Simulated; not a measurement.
# AlGaAs2: what symmetry allows forces and stress to be

```xyz
4
Lattice="1.9542 1.1282 6.5742 -1.9542 1.1282 6.5742 0.0000 -2.2565 6.5742" Properties=species:S:1:pos:R:3 pbc="T T T"
Al    0.0000    0.0000   19.7593
Ga    0.0000    0.0000    9.9936
As    0.0000    0.0000    2.2070
As    0.0000    0.0000   12.4156
```

The calculation used DFT PBE, scalar-relativistic, plane waves, PAW.

Settings: cutoff 420 eV, Γ-centred mesh 12×12×12 on the computed 4-atom cell, Gaussian smearing of 0.05 eV; no spin polarisation.

This distorted cell has space group R3m, with 6 operations.

Q: Without a calculation: in which directions can each atom feel a force?

A: A force must be left unchanged by every operation that keeps its atom in place, so it lies in the space that those operations leave fixed. Atoms that the group maps onto each other feel forces of one size.
```tsv
atom	site symmetry	operations at the site	equivalent to atom	allowed force (Cartesian)
Al1	3m	6	1	along (0.00, 0.00, 1.00)
Ga2	3m	6	2	along (0.00, 0.00, 1.00)
As3	3m	6	3	along (0.00, 0.00, 1.00)
As4	3m	6	4	along (0.00, 0.00, 1.00)
```

That leaves 4 independent force components of 12, tied by 1 condition that the forces sum to zero, so 3 remain. A relaxation in this cell that keeps the symmetry moves the atoms in these directions alone.

Q: And the stress tensor?

A: It must be invariant under the point group, which leaves 2 independent components: yz, xz, xy vanish; xx = yy.

Q: Do the computed values obey this?

A: Yes. Forces (eV/Å):
```
Al1  0.000  0.000 -2.464
Ga2  0.000  0.000 -1.784
As3  0.000  0.000  5.044
As4  0.000  0.000 -0.796
```

Stress (GPa, compression positive, xx yy zz yz xz xy): 5.94 5.94 12.26 0.00 0.00 0.00. The program imposes the same operations on density, forces and stress, so this confirms the analysis and is no independent test of the calculation.

Time and hardware: the PBE single point behind this (4 atoms in its input) took 21 s of wall time on one thread (processor not recorded). The command was `dft run input.yaml --threads 1 --pin off --max-ram 1331MiB --backend cpu --events-out ev --progress --plain --runs-dir out`. The program was a development build.
